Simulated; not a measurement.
**TiPbO$_{3}$: relaxation**

Launch command:

```bash
dft run input.yaml --threads 2 --pin off --max-ram 2560MiB --backend cpu --events-out ev --progress --plain --runs-dir out
```

input.yaml:

```yaml
crystal:
  lattice:
    - [7.91567527, 0.0, 0.0]
    - [0.0, 3.95783763, 0.0]
    - [0.0, 0.0, 4.22988187]
  atoms:
    - { symbol: Pb, position: [0.0, 0.0, 0.0] }
    - { symbol: Pb, position: [0.5, 0.0, 0.0] }
    - { symbol: Ti, position: [0.25, 0.5, 0.541] }
    - { symbol: Ti, position: [0.75, 0.5, 0.541] }
    - { symbol: O, position: [0.25, 0.5, 0.1148] }
    - { symbol: O, position: [0.75, 0.5, 0.1148] }
    - { symbol: O, position: [0.25, 0.0, 0.6208] }
    - { symbol: O, position: [0.75, 0.0, 0.6208] }
    - { symbol: O, position: [0.0, 0.5, 0.6208] }
    - { symbol: O, position: [0.5, 0.5, 0.6208] }
  symmetry: { tolerance: 0.0003 }
kpoints:
  mp_grid: { grid: [4, 6, 4], shift: [0, 0, 0] }
magnetization:
  spin_polarized: false
scf:
  occupations: { method: fermi_dirac, width: 0.0889 }
  lower_state_search: "off"
hamiltonian:
  pseudopotentials: { kind: paw }
  xc: r2scan
  hubbard:
    projectors: all-electron-ortho-atomic
    sites: [{ species: Ti, l: d, u_eff: 3.41 }]
basis:
  ecutwfc: 500
  fft_grid_basis: typed
relax:
  max_steps: 60
  cell: { p_target: 20.0 }
  f_tol: 0.03
output:
  forces: true
  stress: true
  eigenvalues: true
  bader: false
  populations: true
  elf: true
  write_potential: true
  volumetric_format: npy
  dos:
    e_range: [-12, 8]
    de: 0.05
    projected: { site_lists: { O: [O], Pb: [Pb], Ti: [Ti] } }
checkpoint:
  read: saved_state
```

Origin of the cell: a database entry, scaled a little.

The saved state is a converged single point of the same cell.

Steps («new basis» is an SCF on plane waves selected anew at the same cell):

| step | ΔH (meV/atom) | max force component (eV/Å) | P (GPa) | volume (Å³) | SCF iterations | step was |
| --- | --- | --- | --- | --- | --- | --- |
| 1 | 0.0 | 0.518 | -5.91 | 132.52 | 7 | accepted |
| 2 | -155.2 | 0.494 | 17.06 | 116.57 | 8 | accepted |
| 3 | -164.1 | 1.168 | 21.80 | 113.21 | 7 | accepted |
| 4 | -164.4 | 1.374 | 19.51 | 112.77 | 8 | accepted |
| 5 | -178.1 | 0.418 | 19.90 | 112.96 | 7 | accepted |
| 6 | -181.9 | 0.011 | 19.52 | 112.81 | 7 | accepted |
| 7 | -181.9 | 0.006 | 20.12 | 112.55 | 5 | accepted |
| 8 | -181.9 | 0.002 | 20.00 | 112.60 | 4 | accepted |
| 9 | -180.8 | 0.002 | 20.04 | 112.60 | 7 | new basis |

Step 1, with forces in eV/Å:

```xyz
10
Lattice="7.916 0.000 0.000 0.000 3.958 0.000 0.000 0.000 4.230" Properties=species:S:1:pos:R:3:forces:R:3 pbc="T T T" step=1
Pb    0.000    0.000    0.000    0.000    0.000   -0.290
Pb    3.958    0.000    0.000    0.000    0.000   -0.290
Ti    1.979    1.979    2.288    0.000    0.000   -0.296
Ti    5.937    1.979    2.288    0.000    0.000   -0.296
O     1.979    1.979    0.486    0.000    0.000    0.518
O     5.937    1.979    0.486    0.000    0.000    0.518
O     1.979    0.000    2.626    0.000    0.000    0.034
O     5.937    0.000    2.626    0.000    0.000    0.034
O     0.000    1.979    2.626    0.000    0.000    0.034
O     3.958    1.979    2.626    0.000    0.000    0.034
```

Step 2, with forces in eV/Å:

```xyz
10
Lattice="7.612 0.000 0.000 0.000 3.806 0.000 0.000 0.000 4.024" Properties=species:S:1:pos:R:3:forces:R:3 pbc="T T T" step=2
Pb    0.000    0.000    0.018    0.000    0.000    0.494
Pb    3.806    0.000    0.018    0.000    0.000    0.494
Ti    1.903    1.903    2.172    0.000    0.000    0.475
Ti    5.709    1.903    2.172    0.000    0.000    0.475
O     1.903    1.903    0.408    0.000    0.000   -0.324
O     5.709    1.903    0.408    0.000    0.000   -0.324
O     1.903    0.000    2.518    0.000    0.000   -0.323
O     5.709    0.000    2.518    0.000    0.000   -0.323
O     0.000    1.903    2.518    0.000    0.000   -0.323
O     3.806    1.903    2.518    0.000    0.000   -0.323
```

Step 3, with forces in eV/Å:

```xyz
10
Lattice="7.573 0.000 0.000 0.000 3.787 0.000 0.000 0.000 3.948" Properties=species:S:1:pos:R:3:forces:R:3 pbc="T T T" step=3
Pb    0.000    0.000    0.100    0.000    0.000   -0.053
Pb    3.787    0.000    0.100    0.000    0.000   -0.053
Ti    1.893    1.893    2.120    0.000    0.000    1.168
Ti    5.680    1.893    2.120    0.000    0.000    1.168
O     1.893    1.893    0.361    0.000    0.000   -0.462
O     5.680    1.893    0.361    0.000    0.000   -0.462
O     1.893    0.000    2.454    0.000    0.000   -0.327
O     5.680    0.000    2.454    0.000    0.000   -0.327
O     0.000    1.893    2.454    0.000    0.000   -0.327
O     3.787    1.893    2.454    0.000    0.000   -0.327
```

Step 4, with forces in eV/Å:

```xyz
10
Lattice="7.583 0.000 0.000 0.000 3.792 0.000 0.000 0.000 3.922" Properties=species:S:1:pos:R:3:forces:R:3 pbc="T T T" step=4
Pb    0.000    0.000    0.178    0.000    0.000   -0.169
Pb    3.792    0.000    0.178    0.000    0.000   -0.169
Ti    1.896    1.896    2.173    0.000    0.000   -0.187
Ti    5.688    1.896    2.173    0.000    0.000   -0.187
O     1.896    1.896    0.278    0.000    0.000    1.374
O     5.688    1.896    0.278    0.000    0.000    1.374
O     1.896    0.000    2.406    0.000    0.000   -0.508
O     5.688    0.000    2.406    0.000    0.000   -0.508
O     0.000    1.896    2.406    0.000    0.000   -0.510
O     3.792    1.896    2.406    0.000    0.000   -0.510
```

Step 5, with forces in eV/Å:

```xyz
10
Lattice="7.614 0.000 0.000 0.000 3.807 0.000 0.000 0.000 3.897" Properties=species:S:1:pos:R:3:forces:R:3 pbc="T T T" step=5
Pb    0.000    0.000    0.158    0.000    0.000    0.027
Pb    3.807    0.000    0.158    0.000    0.000    0.027
Ti    1.903    1.904    2.175    0.000    0.000   -0.058
Ti    5.710    1.904    2.175    0.000    0.000   -0.058
O     1.903    1.904    0.323    0.000    0.000    0.418
O     5.710    1.904    0.323    0.000    0.000    0.418
O     1.903    0.000    2.369    0.000    0.000   -0.192
O     5.710    0.000    2.369    0.000    0.000   -0.192
O     0.000    1.904    2.370    0.000    0.000   -0.194
O     3.807    1.904    2.370    0.000    0.000   -0.194
```

Step 6, with forces in eV/Å:

```xyz
10
Lattice="7.662 0.000 0.000 0.000 3.831 0.000 0.000 0.000 3.843" Properties=species:S:1:pos:R:3:forces:R:3 pbc="T T T" step=6
Pb    0.000    0.000    0.229    0.000    0.000   -0.003
Pb    3.831    0.000    0.229    0.000    0.000   -0.003
Ti    1.916    1.916    2.192    0.000    0.000    0.000
Ti    5.747    1.916    2.192    0.000    0.000    0.000
O     1.916    1.916    0.319    0.000    0.000    0.011
O     5.747    1.916    0.319    0.000    0.000    0.011
O     1.916    0.000    2.277    0.000    0.000   -0.007
O     5.747    0.000    2.277    0.000    0.000   -0.007
O     0.000    1.916    2.275    0.000    0.000    0.000
O     3.831    1.916    2.275    0.000    0.000    0.000
```

Step 7, with forces in eV/Å:

```xyz
10
Lattice="7.657 0.000 0.000 0.000 3.829 0.000 0.000 0.000 3.839" Properties=species:S:1:pos:R:3:forces:R:3 pbc="T T T" step=7
Pb    0.000    0.000    0.232    0.000    0.000    0.004
Pb    3.828    0.000    0.232    0.000    0.000    0.004
Ti    1.914    1.914    2.193    0.000    0.000   -0.002
Ti    5.743    1.914    2.193    0.000    0.000   -0.002
O     1.914    1.914    0.319    0.000    0.000   -0.005
O     5.743    1.914    0.319    0.000    0.000   -0.005
O     1.914    0.000    2.270    0.000    0.000    0.006
O     5.743    0.000    2.270    0.000    0.000    0.006
O     0.000    1.914    2.271    0.000    0.000   -0.002
O     3.828    1.914    2.271    0.000    0.000   -0.002
```

Step 9, with forces in eV/Å:

```xyz
10
Lattice="7.659 0.000 0.000 0.000 3.829 0.000 0.000 0.000 3.839" Properties=species:S:1:pos:R:3:forces:R:3 pbc="T T T" step=9
Pb    0.000    0.000    0.232    0.000    0.000    0.002
Pb    3.829    0.000    0.232    0.000    0.000    0.002
Ti    1.915    1.915    2.192    0.000    0.000    0.001
Ti    5.744    1.915    2.192    0.000    0.000    0.001
O     1.915    1.915    0.318    0.000    0.000   -0.001
O     5.744    1.915    0.318    0.000    0.000   -0.001
O     1.915    0.000    2.271    0.000    0.000    0.000
O     5.744    0.000    2.271    0.000    0.000    0.000
O     0.000    1.915    2.271    0.000    0.000   -0.002
O     3.829    1.915    2.271    0.000    0.000   -0.002
```

```yaml
Enthalpy_lowered_by: 180.8 meV/atom
Volume_change: -15.03 %
Final_pressure: 20.04 GPa
Relaxation_steps_listed: 9
```

Caveats: no spin-orbit coupling, though heavy elements are present; the relaxation held the start's symmetry, so the end may be a saddle point.

It ran for 4.7 min on 2 threads of Arm Neoverse V2, with other jobs on the host, peak memory 0.94 GiB, from a saved density.
